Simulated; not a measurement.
H2O on a (100) slab of Rh (Fm-3m (No. 225)), 4 planes, outer planes Rh (top) and Rh (bottom), 1 a cell of 28.8 Å², relaxed and still whole (its atoms last):

```
CELL_PARAMETERS angstrom
5.36480 0.00000 0.00000
0.00000 5.36480 0.00000
0.00000 0.00000 24.50462
ATOMIC_POSITIONS crystal
Rh 0.25000 0.25000 0.32647
Rh 0.25000 0.75000 0.32647
Rh 0.75000 0.25000 0.32647
Rh 0.75000 0.75000 0.32647
Rh 0.50000 0.50000 0.40387
Rh 0.50000 0.00000 0.40387
Rh 0.00000 0.50000 0.40387
Rh 0.00000 0.00000 0.40387
Rh 0.75135 0.74832 0.48187
Rh 0.75034 0.25070 0.48191
Rh 0.24874 0.74838 0.48187
Rh 0.24965 0.25072 0.48191
Rh 0.00000 0.99949 0.55608
Rh 0.99995 0.50529 0.56053
Rh 0.49998 0.00199 0.55781
Rh 0.50007 0.50067 0.55652
O 0.00133 0.41557 0.65207
H 0.14520 0.30268 0.65027
H 0.85714 0.30305 0.65074
```

These are results of DFT PBE+D3(BJ), scalar-relativistic, plane waves, PAW, not measurements. Cutoff 420 eV; k points 4×4×1 on the computed 19-atom cell (Γ-centred); Gaussian smearing, width 0.10 eV; no spin polarisation. The cell repeats along c with a dipole correction in the vacuum.

It binds with 0.60 eV a molecule against the clean slab and the free molecule (no zero-point or thermal terms); its shortest contact is O–Rh 2.29 Å. Take first-order desorption with no barrier to adsorption, no reaction on the face and an assumed prefactor of 10^13 s⁻¹.

Task: How long does a molecule stay at 400 K?

Result: τ = ν⁻¹·exp(E/k_BT) with k_BT = 0.0345 eV: E/k_BT = 17.4, so τ ≈ 4×10^-6 s. At about one hit a site a second (10⁻⁶ mbar) the coverage is near τ × 1 s⁻¹, so a layer needs roughly 3×10^-1 mbar.

Task: Where does its peak lie in a desorption experiment heated at 1 K/s?

Result: The peak obeys E/(k_B·T_p²) = (ν/β)·exp(−E/k_BT_p). Solving gives T_p ≈ 219 K (E/k_BT_p = 31.9). An error of 0.1 eV in E moves it by about 36 K, and larger molecules have larger prefactors, which lowers it.

Task: Is this physisorption or chemisorption?

Result: The tightest contact, O–Rh 2.29 Å, is 1.10 times the sum of covalent radii, and deformation and lateral interaction add up to +0.02 eV. This is chemisorption.

The molecule may also break up before it leaves, which wasn't tried.

Wall time of the runs, where recorded: PBE+D3(BJ) cell relaxation, 2.8 s on 4 threads; PBE+D3(BJ) single point (3 runs, 3 to 19 atoms), 1.6 to 16 s each on 4 threads; PBE+D3(BJ) relaxation (4 runs, 3 to 19 atoms), 55 s to 4.9 min each on 1 to 4 threads. They ran on Arm Neoverse V1 or Intel Xeon 6975P-C (Granite Rapids), where recorded. Launch command of the longest: `dft run input.yaml --threads 4 --pin off --max-ram 10240MiB --backend cpu --events-out ev --progress --plain --runs-dir out`. Each time covers all that its run computed. Some hosts were shared with other jobs. The program was a development build.
